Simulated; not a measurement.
## RbBr under changes of volume

One of the cells (40.248 Å³/atom); the others are scaled copies at fixed shape and fractional positions:

```xyz
2
Lattice="0.0000 3.4270 3.4270 3.4270 0.0000 3.4270 3.4270 3.4270 0.0000" Properties=species:S:1:pos:R:3 pbc="T T T"
Rb    0.0000    0.0000    0.0000
Br    3.4270    3.4270    3.4270
```

| Quantity | Value |
| --- | --- |
| Program | unnamed code |
| Functional | r2SCAN |
| Potentials or basis | all-electron LAPW, scalar-relativistic |
| Cutoff | 119 eV (chosen from the basis error) |
| Basis error allowed | 0.001 eV/atom |
| k mesh | 7 × 7 × 7 |
| Occupations | fermi-dirac, width 0.05 eV |
| Spin | no spin polarisation |

```tsv
volume (Å³/atom)	energy over the lowest point (meV/atom)	pressure (GPa)	gap on the mesh (eV)
37.833	17.11	1.6	5.14
38.638	9.97	1.2	5.08
39.443	4.90	0.8	5.02
40.248	?	?	?
41.053	0.10	0.2	4.92
41.858	0.00	-0.1	4.87
42.663	1.18	-0.4	4.82
```

Q: What does the run at 40.248 Å³/atom give?

A: Energy over the lowest point 1.67 meV/atom; pressure 0.5 GPa; gap on the mesh 4.97 eV.

Worked out: A Birch-Murnaghan fit of order 3 (a polynomial in V^(-2/3)) to the other rows has its minimum at 41.52 Å³/atom with B0 = V·E''(V) = 14.0 GPa and B' = 5.0. It gives 1.68 meV/atom at 40.248 Å³/atom, against the run's 1.67, and -dE/dV = 0.5 GPa, against 0.5. A straight line through the other rows of the gap, of slope -2.64 eV per unit of ln V (its deformation potential), gives 4.97 eV, against the run's 4.97.

Energies are extrapolated to zero smearing.

Caveats: an odd mesh through Γ misses points on the zone boundary, where band edges often lie (some runs). Spin-orbit coupling on Br, Rb is left out.

The runs don't all hold the same shells in valence.

Time and hardware: 7 timed runs behind this (r2SCAN single point; inputs of 2 atoms) took 6.5 to 7.1 s of wall time each (median 6.7 s), on one thread of Arm Neoverse V1. Launch command: `dft run input.yaml --threads 1 --pin off --max-ram 3072MiB --backend cpu --events-out ev --progress --plain --runs-dir out`. The hosts were shared, and the program was a development build.
